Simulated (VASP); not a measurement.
The system is In2Au.

```xyz
3
Lattice="0.0000 3.2510 3.2510 3.2510 0.0000 3.2510 3.2510 3.2510 0.0000" Properties=species:S:1:pos:R:3 pbc="T T T"
Au    0.0000    0.0000    0.0000
In    4.8765    4.8765    4.8765
In    1.6255    1.6255    1.6255
```

Base run:

| Quantity | Value |
| --- | --- |
| Program | VASP 6.6.1 |
| Functional | TPSS |
| Potentials or basis | VASP PAW PBE potentials, release 64 (Au, In_d) |
| Cutoff | 520 eV |
| k mesh | 7 × 7 × 7 |
| Occupations | fermi-dirac, width 0.05 eV |
| Spin | no spin polarisation |

Its results: pressure 3.5 GPa.

Task: The run is repeated on the same cell with these changes: functional from TPSS to revTPSS. What comes out?

Result: Pressure 1.1 GPa.

Caveats: the PAW data sets were made with another functional, which shifts forces and pressure a little.

Time and hardware: of two timed runs behind this (inputs of 3 atoms), the shorter took 7.7 min of wall time and the longer 9.7 min, on one MPI rank of AMD EPYC 9R45 (Zen 5). The hosts were shared with other jobs.
